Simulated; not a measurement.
# BaS: one run, from forces to fields

One self-consistent run on BaS (a structure type of another compound, with these elements put in), nothing relaxed, to see whether it is a metal or has a gap, how the charge is shared and how far the cell is from equilibrium.

All numbers below are computed with an electronic-structure code (DFT, PBE, no spin polarisation, plane waves, PAW).

**Measured values to compare with.**

Barium sulfide (BaS), rock-salt phase: experimental values

The values concern crystalline BaS in the rock-salt structure (Fm-3m), the stable form at ambient pressure. All except the X-ray emission energy are compiled in reference works and serve as general benchmarks, not as fine tests.

The cubic cell edge is 6.3875 Å at 294.15 K [5]; other compiled values are 6.384 Å [3] and 6.39 Å [4]. Thermal expansion makes the room-temperature edge larger than that of a static lattice at zero kelvin, by roughly 0.01–0.02 Å, and zero-point motion adds a smaller expansion. The compiled density is 4.25 g/cm³ [14], slightly below the value of about 4.3 g/cm³ that the cell edge implies.

The standard enthalpy of formation from the elements is −460.2 kJ/mol at 298 K [7], also compiled as −460 kJ/mol [8] and −460.0 kJ/mol [9]. The standard entropy is 78.2 ± 1.3 J/(K mol) at 298 K [1], with the same central value in a second work [2]. The molar heat capacity Cp is 49.4 J/(K mol) at 298.15 K [12].

At 2 K, the indirect gap from the valence band at Γ to the conduction band at X is 3.806 eV, and the direct gaps are 3.941 eV at X and 5.229 eV at Γ [3]. These are optical energies, probably of excitonic structures, so the corresponding quasiparticle gaps should be somewhat larger. A band gap of 3.78 eV is also compiled [11]. The excitonic absorption edge, read at the point of maximum slope, lies at approximately 4 eV [10]. Exciton binding places such an edge below the corresponding quasiparticle gap, and zero-point motion is expected to lower it further relative to a static-lattice calculation.

For the infrared-active mode, one work gives TO and LO wavenumbers of 158 and 230 cm⁻¹ [6], another 150 and 246 cm⁻¹ from infrared reflection [3]. The LO–TO splitting is thus 72 or 96 cm⁻¹. The static dielectric constant from infrared reflection is 11.3 [3].

In soft X-ray emission at the S L2,3 edge, a feature at about 147.1 ± 0.1 eV is assigned to emission involving bands derived from Ba 5p, after alignment of the measured and calculated energy scales [15]. The sample was commercial 99.7% powder, pressed on carbon tape and handled without air exposure. This is an absolute emission energy, not a depth below the valence band maximum.

Three values call for caution. A doublet splitting of 0.17 eV at the absorption edge is ascribed to the Γ exciton [10], but the edge lies near the direct gap at X, far below that at Γ, so the label is doubtful. An old cohesive energy of 226 kcal/mol, relative to neutral atoms [16], exceeds the roughly 220 kcal/mol implied by the formation enthalpy and usual atomization data. The dielectric constant of 19.27 at 1 MHz [13] is an old value, well above the later 11.3, and is unsuitable as a benchmark.

Sources

[1] a printed reference work, on thermochemical data of barium and beryllium compounds
[2] a printed reference work, on standard thermodynamic properties of inorganic substances
[3] a printed reference work, on optical properties of alkaline earth chalcogenide phosphors
[4] a printed reference work, on common cubic crystal structures and lattice constants
[5] a printed reference work, on lattice parameters of rock-salt type crystals
[6] a printed reference work, on refractive indices and optical phonon modes of crystals
[7] a printed reference work, on standard thermochemical data of inorganic substances
[8] a printed reference work, on thermodynamic functions of common elements and compounds
[9] a printed reference work, on standard thermodynamic data of inorganic compounds
[10] a printed reference work, on vacuum ultraviolet spectra of alkaline-earth sulphides
[11] a printed reference work, on electroluminescence in alkaline earth sulphide phosphors
[12] a printed reference work, on standard thermochemical properties of inorganic substances
[13] a printed reference work, on properties of refractory silicides, sulfides and tellurides
[14] a printed reference work, on physical properties of inorganic compounds
[15] "Satellite-Dominated Sulfur L2,3 X-ray Emission of Alkaline Earth Metal Sulfides" (2023, doi:10.1021/acsomega.2c07228)
[16] a printed reference work, on cohesive energies of ionic crystals

Compared below:

A printed reference work, monograph, original work of 1988 reports, for a bulk crystal of BaS at 2 K: band gap 3.806 eV (indirect).

The results are compared with them further down.

## 1. The cell

Symmetry: Fm-3m, No. 225, cubic system. The conventional cell has a = 6.498 Å, b = 6.498 Å, c = 6.498 Å, α = 90.00°, β = 90.00°, γ = 90.00°. Around Ba (site symmetry m-3m) lie 6 S at 3.25 Å. S (site symmetry m-3m) is surrounded by 6 Ba at 3.25 Å.

As a file:

```
CELL_PARAMETERS angstrom
0.00000 3.24896 3.24896
3.24896 0.00000 3.24896
3.24896 3.24896 0.00000
ATOMIC_POSITIONS crystal
Ba 0.00000 0.00000 0.00000
S 0.50000 0.50000 0.50000
```

It is a restart: the density comes from an earlier run on this cell.

## 2. The calculation

Input file input.yaml:

```yaml
crystal:
  lattice:
    - [0.0, 3.248961, 3.248961]
    - [3.248961, 0.0, 3.248961]
    - [3.248961, 3.248961, 0.0]
  atoms:
    - { symbol: Ba, position: [0.0, 0.0, 0.0] }
    - { symbol: S, position: [0.5, 0.5, 0.5] }
  symmetry: { tolerance: 0.0003 }
kpoints:
  mp_grid: { grid: [7, 7, 7], shift: [0, 0, 0] }
  band_path:
    path:
      - [0.0, 0.0, 0.0]
      - [0.5, 0.0, 0.5]
      - [0.625, 0.25, 0.625]
      - [0.375, 0.375, 0.75]
      - [0.0, 0.0, 0.0]
      - [0.5, 0.5, 0.5]
      - [0.5, 0.25, 0.75]
      - [0.5, 0.0, 0.5]
    npoints: 8
magnetization:
  spin_polarized: false
scf:
  occupations: { method: fermi_dirac }
  lower_state_search: "off"
  max_iter: 200
hamiltonian:
  pseudopotentials: { kind: paw }
  xc: pbe
basis:
  ecutwfc: 420
  fft_grid_basis: typed
output:
  forces: true
  stress: true
  eigenvalues: true
  bader: true
  populations: true
  elf: true
  write_potential: true
  volumetric_format: npy
  dos:
    e_range: [-12, 8]
    de: 0.05
    projected: { site_lists: { Ba: [Ba], S: [S] } }
checkpoint:
  read: saved_state
```

What it wrote:

```text
Warning: checkpoint.read: basis.xc_grid differs: saved 1, current 2 (points along each axis for each point of the dense box; where the key is left out runs that use forces, runs that use the stress, dielectric runs by a finite field, finite-displacement phonons, runs of phonons.displacement_patterns under a GGA or a meta-GGA, phonons by method: dfpt, dielectric runs by the response, runs on support functions, runs on PAW files under a meta-GGA or a hybrid on one, runs at kind: all_electron or under a hybrid on a GGA, runs under a text's formulas of a gradient, and runs on PAW files that evaluate rPW86 or Becke's exchange or LYP's correlation can take a finer level, which can go by the root key accuracy; a number is taken as typed: the saved number, typed, holds this deck to the state's level, where the deck is accepted there); the SCF iterates at this deck's level from the saved density; a trajectory continued from that state goes on on another energy surface; basis.xc_grid: 1, typed and accepted, keeps it on the saved one
Warning: RAYON_NUM_THREADS=1 ignored (pool sized by the plan → 1); use --threads N
Engine: dft, x86_64-unknown-linux-gnu
Pseudopotentials: kind: paw
Pseudopotential: Ba, paw, valence charge 10, recommended cutoff 420 eV (normal), Ba.paw
Pseudopotential: S, paw, valence charge 6, recommended cutoff 420 eV (normal), S.paw
Functional definition: PBE
  parameter kappa = 0.804
  parameter beta = 0.06672455060314922
  exchange = pbe_x(kappa = kappa, mu = beta*pi^2/3)
  correlation = pbe_c(beta = beta)
Crystal: 2 atoms, lattice volume = 68.590 Å³
Basis set: ecut = 420 eV, 1363 PW (Γ), exchange–correlation on 64×64×64 points (8 copies of the dense FFT grid, shifted against one another)
Bands: 12, of which v1, the nominal top of the filled ones, is band 8 counted from 1 (7 counted from 0)
Symmetry: 48 space group operations
Space group: Fm-3m (ITA 225), of the structure as read, at distance tolerance 1.2e-3 Å
k-points: 20 of 343
Non-local potential: Ba, projectors of the file, l = 0: 3, l = 1: 2, l = 2: 2, l = 3: 2
Non-local potential: S, projectors of the file, l = 0: 2, l = 1: 2, l = 2: 2
PAW form: soft (Blöchl's): semilocal exchange-correlation on the pseudo side does not see the compensation charge
PAW one-centre angular grid: Ba, 194 points (default); XC on 64 Gauss nodes
PAW one-centre angular grid: S, 110 points (default); XC on 64 Gauss nodes
Initial density: read from a saved state, or passed on in memory by an earlier SCF of this step, an earlier step, the calling program or the single point that the run made first
Initial wavefunctions: pseudopotential atomic-orbital guess
Functional: x = pbe(κ = 0.804, μ = 0.2195149727645171), c = pbe(β = 0.06672455060314922)
iter 1 solved again at ethr=1.76e-6 eV; its pass at ethr=3.10e-3 eV (dr2=2.82e-4 eV) is discarded
SCF iter   1: F=—  HF=-6855.855355 eV  |F-HF|=—  |Δ(HF+E_count)|=         —  Δρ=5.07e-4  dr2=5.18e-5  ethr=1.76e-6  ⟨swp⟩=2.1  Hψ=2448  notcnv=0
preconditioner: auto → none  [insulator: Δε(μ)=2.329 eV  Ē_g=11.846 eV  σ=0.100 eV  W_gap=1.00  n_scr=14 (ndim 8)  ℏωp=16.8 eV  f_vac=0.000  D(μ)=0.00/eV (n_scr^D=0)  ε∞_Penn≈3.0]
SCF iter   2: F=—  HF=-6855.855353 eV  |F-HF|=—  |Δ(HF+E_count)|=   1.63e-6  Δρ=2.55e-4  dr2=1.11e-5  ethr=3.24e-7  ⟨swp⟩=2.0  Hψ=330  notcnv=0
SCF iter   3: F=—  HF=-6855.855360 eV  |F-HF|=—  |Δ(HF+E_count)|=   6.84e-6  Δρ=3.34e-5  dr2=1.11e-6  ethr=6.94e-8  ⟨swp⟩=2.5  Hψ=408  notcnv=0
SCF iter   4: F=—  HF=-6855.855360 eV  |F-HF|=—  |Δ(HF+E_count)|=   1.92e-7  Δρ=1.03e-5  dr2=1.18e-7  ethr=6.92e-9  ⟨swp⟩=2.0  Hψ=320  notcnv=0
SCF iter   5: F=-6855.855360 eV  HF=-6855.855360 eV  |F-HF|=4.52e-10  |Δ(HF+E_count)|=   2.68e-8  Δρ=2.19e-6  dr2=2.72e-9  ethr=6.25e-10  ⟨swp⟩=9.5  Hψ=1645  notcnv=0
SCF 1 converged in 5 iterations: F = -6855.855360 eV  dr2 = 2.72e-9
NSCF: frozen V_eff on 57 k-points
SCF converged after 5 iterations
Free energy (F): -6855.855360 eV
Harris-Foulkes:  -6855.855360 eV  (|F-HF|=4.52e-10)
Internal energy: -6855.855358 eV  (E = F + TS)
E sigma→0 (E₀):  -6855.855359 eV
Entropy (-TS):   -0.000002 eV (-0.001 meV/atom)
Fermi energy:    6.551838 eV
--- Per-component energies (eV) ---
  E_band       = -59.459354
  E_kinetic    = 275.098546
  E_local      = -421.315594  (includes V_loc(G=0)·N_el)
  E_nonlocal   = 85.007284
  E_hartree    = 133.294223
  E_xc         = -266.123304
  E_vxc        = -224.200751  (∫ρ·V_xc dr)
  E_paw        = -5826.027402  (= ΣΔE_a)
  E_vpaw       = -40.637181  (= ΣTr[D̂ρ^β])
  E_aug_tail   = -0.000000  (compensation charges beyond the density's cutoff)
  E_ewald      = -835.789110
  E_smearing   = -0.000002  (= −TS)
  E_closure    = 0.000000  (closes the sum)
  Σ components = -6855.855360   (vs F -6855.855360, Δ=0.00e0)
--- Forces (eV/Å), atoms counted from 1 ---
  atom   1  Ba    -0.00000000    -0.00000000     0.00000000
  atom   2  S      0.00000000    -0.00000000    -0.00000000
  max |Σ_I F_I| component: 1.18e-29 eV/Å
--- Stress (GPa, compression-positive) ---
       -1.253053       0.000000       0.000000
        0.000000      -1.253053      -0.000000
       -0.000000      -0.000000      -1.253053
  P = ⅓ Tr σ = -1.2531 GPa (-12.531 kbar)
--- Band table (eV; the first three rows and the last of 20) ---
  k-point 0: bands = ["-20.7993", "-5.8634", "-5.8634", "-5.8634", "-4.9011", "5.3206", "5.3206", "5.3206", "8.7544", "9.2639", "9.2639", "9.2639"]
  k-point 1: bands = ["-20.7929", "-6.1403", "-5.8698", "-5.8698", "-4.6084", "4.8585", "5.1009", "5.1009", "9.2078", "9.5062", "9.5340", "9.5340"]
  k-point 2: bands = ["-20.7783", "-6.5362", "-5.8838", "-5.8838", "-4.1752", "4.1038", "4.6968", "4.6968", "9.5104", "10.2811", "10.2811", "10.8003"]
  k-point 19: bands = ["-20.7551", "-6.3704", "-6.1619", "-6.0393", "-4.3539", "4.3072", "4.7951", "4.8394", "9.2452", "10.0744", "11.5308", "12.1712"]
--- Löwdin populations: 2 sites ---
  site symbol       q [e]
     0     Ba      8.4031
     1      S      7.3161
  spilling = 0.017550 (of n_electrons = 16.000000)
--- Bader charges: 2 sites ---
  site symbol  charge [e]  shift [e]
     0     Ba      1.4317     0.0000
     1      S     -1.4317     0.0000
  estimated error of the sums over rays = 3.1e-4 e
```

It took 8.8 s on 1 thread of an x86-64 CPU, shared host; peak memory 0.36 GiB.

## 3. Forces on the atoms, stress on the cell

All forces vanish by the symmetry of the sites.

Diagonalising the stress gives -1.25, -1.25, -1.25 GPa, so P = -1.25 GPa (positive in compression).

## 4. Bands along the path

From bands.tsv, levels at the corners of the path, in eV from the valence-band top on the mesh:

| point | band 6 | band 7 | band 8 | band 9 | band 10 | band 11 |
| --- | --- | --- | --- | --- | --- | --- |
| Γ | 0.00 | 0.00 | 0.00 | 3.43 | 3.94 | 3.94 |
| X | -0.51 | -0.13 | -0.13 | 2.28 | 5.80 | 5.88 |
| U | -0.85 | -0.53 | -0.51 | 3.34 | 5.77 | 6.38 |
| K | -0.85 | -0.53 | -0.51 | 3.34 | 5.77 | 6.38 |
| Γ | 0.00 | 0.00 | 0.00 | 3.43 | 3.94 | 3.94 |
| L | -1.76 | -0.93 | -0.93 | 5.42 | 5.45 | 6.20 |
| W | -0.99 | -0.45 | -0.45 | 4.25 | 4.25 | 6.10 |
| X | -0.51 | -0.13 | -0.13 | 2.28 | 5.80 | 5.88 |

The same bands between the corners:

```
distance (1/Å)  band 8  band 9
          0.00    0.00    3.43
          0.24   -0.07    3.57
          0.48   -0.15    2.92
          0.73   -0.15    2.44
          0.97   -0.13    2.28
          1.05   -0.17    2.35
          1.14   -0.26    2.58
          1.22   -0.38    2.91
          1.31   -0.51    3.34
          1.46   -0.51    3.73
          1.60   -0.52    4.33
          1.75   -0.51    3.73
          1.90   -0.51    3.34
          2.16   -0.45    4.70
          2.41   -0.29    4.04
          2.67   -0.09    3.87
          2.93    0.00    3.43
          3.14   -0.17    3.85
          3.35   -0.53    4.08
          3.55   -0.82    4.61
          3.76   -0.93    5.42
          3.93   -0.86    5.06
          4.11   -0.69    4.61
          4.28   -0.52    4.33
          4.45   -0.45    4.25
          4.57   -0.38    3.48
          4.69   -0.28    2.86
          4.81   -0.18    2.43
          4.93   -0.13    2.28
```

## 5. Total and projected density of states

States per cell by energy window, from dos.tsv and pdos.tsv (tetrahedra; eV from the Fermi level):

| from | to | total | Ba s | S p |
| --- | --- | --- | --- | --- |
| -3.0 | -2.5 | 0.60 | 0.11 | 0.46 |
| -2.5 | -2.0 | 1.58 | 0.14 | 1.34 |
| -2.0 | -1.5 | 3.33 | 0.02 | 3.07 |
| -1.5 | -1.0 | 0.49 | 0.00 | 0.46 |
| -1.0 | -0.5 | 0.00 | 0.00 | 0.00 |
| -0.5 | 0.0 | 0.00 | 0.00 | 0.00 |
| 0.0 | 0.5 | 0.00 | 0.00 | 0.00 |
| 0.5 | 1.0 | 0.00 | 0.00 | 0.00 |
| 1.0 | 1.5 | 0.06 | 0.00 | 0.00 |
| 1.5 | 2.0 | 0.27 | 0.00 | 0.01 |
| 2.0 | 2.5 | 0.50 | 0.01 | 0.01 |

On the mesh the valence top lies at -1.23 eV and the conduction bottom at 1.10 eV on this scale. The bands computed are complete only to about 2.7 eV above the Fermi level.

## 6. Atomic charges

Gathered by element (positive charge: electrons given up): Löwdin charges also hold the electrons that the projection spills.

| element | atoms | Bader charge (e) | Bader volume (Å³) | Löwdin charge (e) |
| --- | --- | --- | --- | --- |
| Ba | 1 | +1.43 | 29.1 | +1.60 |
| S | 1 | -1.43 | 39.5 | -1.32 |

The Löwdin projection spills 1.8 % of the electrons and depends on the orbitals chosen; where it disagrees with Bader's partition, neither is an observable.

## 7. Maps of the fields

Maps in the plane spanned by b and c at height 0.500 along a (axes of the input's cell), one cell: b runs left to right (14 points from zero), c bottom to top (14 points), 60° apart. These are the smooth PAW fields, not the true ones near the nuclei.

Valence density. Ten steps from '0' (0.00 e/Å³) to '9' (1.13 e/Å³), finer at the low end (step k begins (100^(k/10) - 1)/99 of the way up):
```
23344433222222
33455554332222
34567776543222
34578998754322
34579999975432
23579999997532
23468990998643
22357999999753
32345799999754
32234578998754
32223456777654
32222334555543
22222223344433
22333322233332
```

ELF. Values, 14 rows by 14 columns:
```
0.04 0.09 0.20 0.28 0.30 0.28 0.20 0.09 0.04 0.02 0.02 0.02 0.02 0.02
0.05 0.20 0.45 0.61 0.66 0.66 0.61 0.45 0.20 0.05 0.02 0.02 0.02 0.02
0.06 0.28 0.61 0.76 0.81 0.82 0.81 0.76 0.61 0.28 0.06 0.02 0.02 0.02
0.06 0.30 0.66 0.81 0.86 0.86 0.86 0.86 0.81 0.66 0.30 0.06 0.02 0.02
0.05 0.28 0.66 0.82 0.86 0.82 0.74 0.82 0.87 0.82 0.66 0.28 0.05 0.02
0.04 0.20 0.61 0.81 0.86 0.74 0.22 0.22 0.74 0.87 0.81 0.61 0.20 0.04
0.03 0.09 0.45 0.76 0.86 0.82 0.22 0.00 0.22 0.82 0.86 0.76 0.45 0.09
0.04 0.04 0.20 0.61 0.81 0.87 0.74 0.22 0.22 0.74 0.86 0.81 0.61 0.20
0.05 0.02 0.05 0.28 0.66 0.82 0.87 0.82 0.74 0.82 0.86 0.82 0.66 0.28
0.06 0.02 0.02 0.06 0.30 0.66 0.81 0.86 0.86 0.86 0.86 0.81 0.66 0.30
0.06 0.02 0.02 0.02 0.06 0.28 0.61 0.76 0.81 0.82 0.81 0.76 0.61 0.28
0.05 0.02 0.02 0.02 0.02 0.05 0.20 0.45 0.61 0.66 0.66 0.61 0.45 0.20
0.04 0.02 0.02 0.02 0.02 0.02 0.04 0.09 0.20 0.28 0.30 0.28 0.20 0.09
0.03 0.04 0.05 0.06 0.06 0.05 0.04 0.03 0.04 0.05 0.06 0.06 0.05 0.04
```

Atoms within 0.2 Å of the plane, in fractions of b and c: S at (0.50, 0.50).

At the density minimum on some short contacts:

| contact | length (Å) | minimum at (fraction) | density (e/Å³) | ELF |
| --- | --- | --- | --- | --- |
| Ba1–S2 | 3.249 | 0.50 | 0.141 | 0.13 |

```
fraction  Ba1–S2
     0.2     1.4
     0.3    0.84
     0.4   0.262
     0.5   0.141
     0.6   0.236
     0.7   0.573
     0.8    1.09
```

(Smooth valence density in e/Å³ at fractions of each contact.)

## 8. What came out

| quantity | value |
| --- | --- |
| largest force | 0.000 eV/Å |
| pressure | -1.3 GPa |
| formation energy (elements from separate runs) | -2.13 eV/atom |
| gap (mesh and path) | 2.28 eV, indirect |
| least direct gap | 2.41 eV |
| Bader charges | Ba +1.43, S -1.43 e |

What this shows: The levels show a gap of 2.28 eV, with the least direct gap at 2.41 eV. Gaps from semilocal functionals tend to lie below the measured ones. Ba loses most charge (+1.43 e on average) and S gains most (-1.43 e). The pressure of -1.3 GPa says the cell is too large. Set against separate runs on the elements (Ba bcc, alpha-S8 (Fddd)), it forms at -2.13 eV per atom, a bound cell by that test.

Against the measured gap of BaS, 3.806 eV (indirect; 2 K; a printed reference work, monograph, original work of 1988), the calculated 2.28 eV is off by -40.2 %. The calculation is for zero temperature, without spin-orbit coupling, at a pressure of -1.3 GPa, and reads a Kohn-Sham gap on the points sampled.
